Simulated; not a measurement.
LaBi: the effect of target pressure

Crystal: LaBi.

```
Bi La
1.0
     0.00000    3.28250    3.28250
     3.28250    0.00000    3.28250
     3.28250    3.28250    0.00000
Bi La
1 1
Direct
  0.50000 0.50000 0.50000
  0.00000 0.00000 0.00000
```

Alike in all runs:

* Program: an electronic-structure code
* Task: relaxation of cell and atoms
* Functional: PBEsol
* Potentials or basis: all-electron LAPW, scalar-relativistic
* Basis error allowed: 0.001 eV/atom
* k mesh: 7 × 7 × 7
* Occupations: fermi-dirac, width 0.05 eV
* Spin: no spin polarisation

Each run relaxes the cell or the atoms first.

```csv
target pressure,relaxed volume (Å³/atom)
0 GPa,35.27
5 GPa,32.59
10 GPa,30.63
20 GPa,27.94
30 GPa,?
```

Task: What does the run with target pressure 30 GPa give?

Result: Relaxed volume 26.07 Å³/atom.

Worked out: In Murnaghan's law V^(-B') rises as a straight line in P. The other rows fit best with B' = 3.7, V0 = 35.28 Å³/atom and B0 = 54 GPa, which gives 26.09 Å³/atom at 30 GPa, against the run's 26.07.

Caveats: the volume moved by over 15 % (some runs).

Time and hardware: 5 timed runs behind this (PBEsol cell relaxation; inputs of 2 atoms) took 14 to 25 s of wall time each (median 19 s), on 2 threads of AMD EPYC 7R43 (Zen 3). The hosts were shared with other jobs. The program was a development build.
